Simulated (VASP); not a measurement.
A run of VASP 6.6.1 is set up as follows.

Contents of INCAR:

```
PREC     = Accurate       # precision mode
ENCUT    = 520            # plane-wave cutoff, eV
EDIFF    = 1E-7           # SCF threshold, eV
ISMEAR   = -1             # smearing method
SIGMA    = 0.05           # smearing width, eV
LREAL    = False          # projectors in reciprocal space
LASPH    = True           # aspherical terms in the spheres
NELM     = 60             # most SCF steps
ALGO     = Normal         # electronic algorithm
ISIF     = 2              # what is computed and relaxed
LWAVE    = False          # write WAVECAR
LCHARG   = False          # write CHGCAR
GGA      = PS             # functional
NBANDS   = 19             # bands
```

File KPOINTS:

```
regular mesh
0
Gamma
  8 8 5
```

The input POSCAR:

```
ZrSeS
1.0
    3.7500238339      0.0000000000      0.0000000000
   -1.8750119169      3.2476159049      0.0000000000
    0.0000000000      0.0000000000      6.2348208942
Zr Se S
1 1 1
Direct
   -0.0099910000     -0.0210950000      0.0150260000
    0.6634430000      0.3359560000      0.7568670000
    0.3404700000      0.6631350000      0.2309750000
```

Potentials or basis: VASP PAW PBE potentials, release 64 (Zr_sv, Se, S).

Launch:

```bash
$ cat potpaw_PBE.64/Zr_sv/POTCAR potpaw_PBE.64/Se/POTCAR potpaw_PBE.64/S/POTCAR > POTCAR
$ mpirun -np 1 vasp_std > vasp.out
```

(1) Estimate the band gap on the k mesh.

(2) What does it give for the largest force?

(3) Estimate the pressure.

Results:

(1) 0.67 eV, indirect (least direct gap 1.24 eV).

(2) 0.288 eV/Å.

(3) -1.2 GPa.

Caveat: the PAW data sets were made with another functional, which shifts forces and pressure a little; an odd mesh through Γ misses points on the zone boundary, where band edges often lie.

Cost: the PBEsol single point behind this (3 atoms in its input) took 3.6 min (wall time) on one MPI rank of Intel Xeon Platinum 8488C (Sapphire Rapids). The host was shared, so the time is rough.
